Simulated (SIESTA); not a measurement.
The system is CdTe.

```
Te Cd
1.0
     4.63327    0.00000    0.00000
    -2.31663    4.01253    0.00000
     0.00000    0.00000    7.60243
Te Cd
2 2
Direct
  0.66667 0.33333 0.87464
  0.33333 0.66667 0.37464
  0.66667 0.33333 0.50036
  0.33333 0.66667 0.00036
```

Measurements of this composition are mostly on another form, of space group No. 216.

Base run:

* Program: SIESTA 5.4.2
* Functional: vdW-DF-cx
* Potentials or basis: PseudoDojo 0.4 standard (PBE files)
* Basis: DZP (energy shift 0.003 Ry; two zetas on semicore shells)
* Grid cutoff: 800 Ry
* Energy shift: 0.003 Ry
* k mesh: 7 × 7 × 4
* Occupations: fermi-dirac, width 0.05 eV
* Spin: no spin polarisation

Its results: band gap on the k mesh 0.83 eV, direct; pressure -1.1 GPa.

Question: The run is repeated on the same cell with these changes: functional from vdW-DF-cx to BLYP. What comes out?

Answer: Band gap on the k mesh 0.83 eV, direct; pressure 2.9 GPa.

Caveats: the potentials were made for another functional, which shifts forces and pressure; spin-orbit coupling is left out, which moves the levels of the heavy elements; the basis of atomic orbitals isn't converged, which shifts pressures, moduli and gaps.

Wall-clock times with 4 atoms in the input: BLYP band structure, 46 s; vdW-DF-cx band structure, 2.1 min. They ran on one thread of Intel Xeon 6975P-C (Granite Rapids). Launch command: `siesta < CdTe.fdf > CdTe.out 2>&1`. The times give a sense of scale, and aren't a controlled comparison. The hosts were shared with other jobs.
